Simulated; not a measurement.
**LiH4SNO4: S-33 NMR of the central transition**

Cell: a computed structure from the Materials Project (it need not be an observed phase), taken as it stands.

Space group Pna2_1 (No. 33); a = 8.8874, b = 9.3087, c = 5.3072 Å.

```
site  Wyckoff  site symmetry       x       y       z
  Li       4a              1  0.8210  0.4133  0.2622
  H5       4a              1  0.5962  0.3481  0.7128
  H6       4a              1  0.9794  0.2302  0.9308
 H10       4a              1  0.0936  0.8391  0.1629
 H13       4a              1  0.4876  0.8112  0.1528
   S       4a              1  0.7058  0.0843  0.2612
   N       4a              1  0.5007  0.7137  0.2418
 O29       4a              1  0.2241  0.7831  0.6609
 O30       4a              1  0.0396  0.4021  0.2574
 O31       4a              1  0.7571  0.0596  0.5273
 O32       4a              1  0.7473  0.4581  0.6040
```

One atom of each set is listed.

The numbers come from a DFT calculation (PBE, plane waves and PAW, scalar-relativistic, 420 eV cutoff, Γ-centred 3×3×5 k-points, Fermi–Dirac smearing 0.02 eV).

S-33 has I = 3/2 and Q = -69.40 mb (Pyykkö 2018); at 18.8 T its Larmor frequency is ν₀ = 61.5 MHz. Only the quadrupole interaction is simulated: positions count from each site's isotropic chemical shift, and J coupling is left out, as are shift anisotropy and dipolar coupling, which fast spinning averages.

Simulated pattern of one S site (fast magic-angle spinning, Gaussian broadening 0.04 kHz):

offset (kHz), height and a bar:
```
   -1.318          0 
   -1.274          1 
   -1.230          7 ##
   -1.185          8 ##
   -1.141          9 ###
   -1.097          9 ###
   -1.053         15 #####
   -1.009         24 #######
   -0.965         25 ########
   -0.921         27 ########
   -0.876         29 #########
   -0.832         31 #########
   -0.788         35 ##########
   -0.744         40 ############
   -0.700         68 #####################
   -0.656        100 ##############################
   -0.612         76 #######################
   -0.567         70 #####################
   -0.523         70 #####################
   -0.479         79 ########################
   -0.435         90 ###########################
   -0.391         70 #####################
   -0.347         58 #################
   -0.303         52 ###############
   -0.258         47 ##############
   -0.214         43 #############
   -0.170         40 ############
   -0.126         38 ###########
   -0.082         36 ###########
   -0.038         25 #######
    0.006          2 #
    0.051          0
```

Q: Which |C_Q| and η does the pattern imply?

A: The pattern spans 1.23 kHz before broadening and its centre of gravity is at -0.531 kHz, which fixes P_Q; the places of the horns and steps fix η. That gives P_Q = 1.14 MHz, |C_Q| = 1.08 MHz and η = 0.62. The sign of C_Q can't be read from the pattern.

The largest force is 0.3 eV/Å, so the atoms aren't at the calculated equilibrium and relaxing them would move these values.

The run behind this (44 atoms in its input) needed 2.1 min of wall time on one thread of Arm Neoverse V2. Launch command: `dft run input.yaml --threads 1 --pin off --max-ram 2560MiB --backend cpu --events-out ev --progress --plain --runs-dir out`. The host was shared, so the time is rough. The program was a development build.
